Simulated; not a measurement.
CdTe: how the free axis answers a strain

CdTe, P6_3mc, a = 4.584 Å, c = 7.519 Å. This isn't the usual stable structure of the compound. The program: PBEsol, PAW, 420 eV, Γ-centred 6×6×4 mesh on 4 atoms, Gaussian smearing 0.02 eV; no spin polarisation. Series: biaxial strain in the a-b plane, c and atoms relaxed; x is the strain in per cent. y is the change of c in per cent of 7.519 Å.

| x (%) | y (%) |
| --- | --- |
| -6.0 | 4.89 |
| -4.0 | 3.19 |
| -2.0 | 1.52 |
| 0.0 | 0.00 |
| 2.0 | ? |
| 4.0 | -3.11 |
| 6.0 | -4.54 |

**Question.** Fit y = c1 x + c2 x² to the other rows, say what c1 measures, and predict the missing y.

**Answer.** Least squares on the rows shown. y = −0.7850 x + 0.004384 x². With no stress along c, c1 = −2C13/C33 = -0.785. At x = 2.0 the fit asked for gives -1.55 %. The run gave -1.63 %, so the fit is 0.08 % too high, 0.85 % of the span of the series, against an rms of 0.04 % on the fitted rows. With a term in x³ added, a fit to the same known rows predicts -1.54 %, no real gain.

Time and hardware: 14 of the runs behind this (inputs of 4 atoms) took 12 to 65 s of wall time each (median 50 s), on one thread of Arm Neoverse V1. The hosts were shared, and the program was a development build.
